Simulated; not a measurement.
Wanted: the native input for a run.

```yaml
Task: relaxation of cell and atoms
Functional: RPBE
Potentials_or_basis: built-in PAW
Cutoff: "420 eV (not typed: the program's choice for these potentials)"
k_mesh: 5 × 5 × 5
Occupations: fermi-dirac, width 0.05 eV
Spin: no spin polarisation
```

Crystal: Sr3SnO.

```
CELL_PARAMETERS angstrom
5.12000 0.00000 0.00000
0.00000 5.12000 0.00000
0.00000 0.00000 5.12000
ATOMIC_POSITIONS crystal
Sn 0.00000 0.00000 0.00000
Sr 0.50000 0.50000 0.00000
Sr 0.50000 0.00000 0.50000
Sr 0.00000 0.50000 0.50000
O 0.50000 0.50000 0.50000
```

One way to write it, as run:

input.yaml

```yaml
crystal:
  lattice:
    - [5.12, 0.0, 0.0]
    - [0.0, 5.12, 0.0]
    - [0.0, 0.0, 5.12]
  atoms:
    - { symbol: Sn, position: [0.0, 0.0, 0.0] }
    - { symbol: Sr, position: [0.5, 0.5, 0.0] }
    - { symbol: Sr, position: [0.5, 0.0, 0.5] }
    - { symbol: Sr, position: [0.0, 0.5, 0.5] }
    - { symbol: O, position: [0.5, 0.5, 0.5] }
hamiltonian:
  xc: rpbe
  pseudopotentials: { kind: paw }
kpoints:
  mp_grid: { grid: [5, 5, 5] }
scf:
  occupations: { method: fermi_dirac, width: 0.05 }
output:
  forces: true
  stress: true
  write_density: true
  write_potential: true
  elf: true
  volumetric_format: npy
relax:
  f_tol: 0.01
  max_steps: 40
  cell: { stress_tol: 0.05 }
```

Potentials or basis: built-in PAW.

Run with:

```bash
$ dft run input.yaml --threads 2 --pin off --max-ram 5632MiB --backend cpu --events-out ev --progress --plain --runs-dir out
```

Results of the run:

The relaxed volume is 28.82 Å³/atom, the relaxed cell is a = 5.243 Å, b = 5.243 Å, c = 5.243 Å, α = 90.00°, β = 90.00°, γ = 90.00° and the space group after relaxing (to 0.05 Å) is Pm-3m (No. 221). The energy gained by relaxing is 18.9 meV/atom and the ionic steps are 7. The pressure after relaxing is 0.0 GPa and the band gap on the k mesh is none (metal or under the smearing width).

Caveat: the plane-wave basis is chosen anew once the cell has moved, so the energies of steps on either side of that aren't comparable; the PAW data sets come from PBE, with cores solved anew for the run's functional, which leaves a small shift of forces and pressure.

Run time: 24 s on 2 threads of Intel(R) Xeon(R) Processor @ 2.50GHz (Skylake/Cascade Lake), with other jobs on the host, peak memory 0.45 GiB.
